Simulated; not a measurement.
NbC, space group P6_3/mmc, a calculation of the elastic constants

Computed with an electronic-structure code, Python API.

Script `nbc_elastic.py`:
```python
"""Stiffness tensor and moduli of NbC."""

from dataclasses import dataclass
from dataclasses import replace
import warnings

import dft as az
import numpy as np


@dataclass(frozen=True)
class Settings:
    xc: str = "pbesol"
    vdw: str = "d3bjatm"
    ecut: int = 420
    filling: str = "Gaussian"
    smearing_width: float = 0.15
    kmesh: tuple[int, ...] = (16, 16, 8)


cfg = Settings()

warnings.simplefilter("ignore", az.DeckWarning)

nbc = (
    az.Lattice.of((3.13617, 0.0, 0.0), (-1.56809, 2.71601, 0.0), (0.0, 0.0, 5.36618))
    .atom("Nb", (2 / 3, 1 / 3, 0.75))
    .atom("Nb", (1 / 3, 2 / 3, 0.25))
    .atom("C", (0.0, 0.0, 0.0))
    .atom("C", (0.0, 0.0, 0.5))
)

calculation = (
    nbc.calculation()
    .functional(cfg.xc, dispersion=cfg.vdw)
    .basis(cfg.ecut)
    .occupations(cfg.filling, width=cfg.smearing_width)
    .kpoints(*cfg.kmesh)
)
# first bring the cell to zero stress
rest = calculation.relax(cell=True).run(threads=1, backend="cpu").lattice
relaxed = az.Crystal(lattice=az.Lattice.of(rest.cell_ang))
for site in rest.sites:
    relaxed = relaxed.atom(site.symbol, site.position_frac)
calculation = replace(calculation, crystal=relaxed)
print("relaxed volume {:.3f} A^3".format(abs(np.linalg.det(rest.cell_ang))))
result = calculation.elastic("clamped-ion").run(threads=1, backend="cpu")
elastic = result.elastic

C = np.asarray(elastic.c_gpa)
for i in range(6):
    for j in range(i, 6):
        if abs(C[i, j]) > 0.05:
            print(f"C{i + 1}{j + 1} = {C[i, j]:.1f} GPa")
print("smallest eigenvalue of C:", round(elastic.stability.min_eigenvalue_gpa, 1), "GPa; tensor positive definite:", elastic.stability.min_eigenvalue_gpa > 0)
# averaged moduli need a positive definite tensor
if elastic.stability.min_eigenvalue_gpa > 0:
    for name, value in elastic.moduli.to_plain().items():
        print(f"{name:14s} {value:9.3f}")
    S = np.linalg.inv(elastic.c_gpa)
    print("Young modulus along x, y, z (GPa):", np.round(1 / np.diag(S)[:3], 1))
    print("linear compressibility along x, y, z (1/TPa):", np.round(1000 * S[:3, :3].sum(axis=1), 2))
```

```console
$ python nbc_elastic.py
relaxed volume 43.188 A^3
C11 = 584.0 GPa
C12 = 180.4 GPa
C13 = 212.9 GPa
C22 = 584.0 GPa
C23 = 212.9 GPa
C33 = 580.7 GPa
C44 = 118.5 GPa
C55 = 118.5 GPa
C66 = 201.8 GPa
smallest eigenvalue of C: 118.5 GPa; tensor positive definite: True
k_voigt_gpa      329.049
k_reuss_gpa      328.872
k_hill_gpa       328.961
g_voigt_gpa      163.906
g_reuss_gpa      154.402
g_hill_gpa       159.154
youngs_gpa       411.156
poisson            0.292
Young modulus along x, y, z (GPa): [485.2 485.2 462.1]
linear compressibility along x, y, z (1/TPa): [1.04 1.04 0.96]
```

Dispersion corrections can be off by several per cent in the lattices of metals, and by several GPa in the pressure at a fixed cell. A positive definite tensor excludes instabilities under uniform strain alone; phonons elsewhere in the zone can still be imaginary. These are clamped-ion constants: where atoms have free coordinates under strain, the relaxed-ion ones can be far smaller or negative, so this tensor doesn't settle whether the crystal is stable. The structure comes from a database of computed cells and needn't be a stable or known phase. Shear constants of a metal converge slowly with the k-point mesh and can be wrong in sign on a coarse one; the constants belong to the cell that was strained. Hardware and time: 5.3 min on 1 thread of Arm Neoverse V2 (shared host), peak memory 1 GiB.

(A comment or docstring line of the script was reworded after the run, the code is as it ran.)
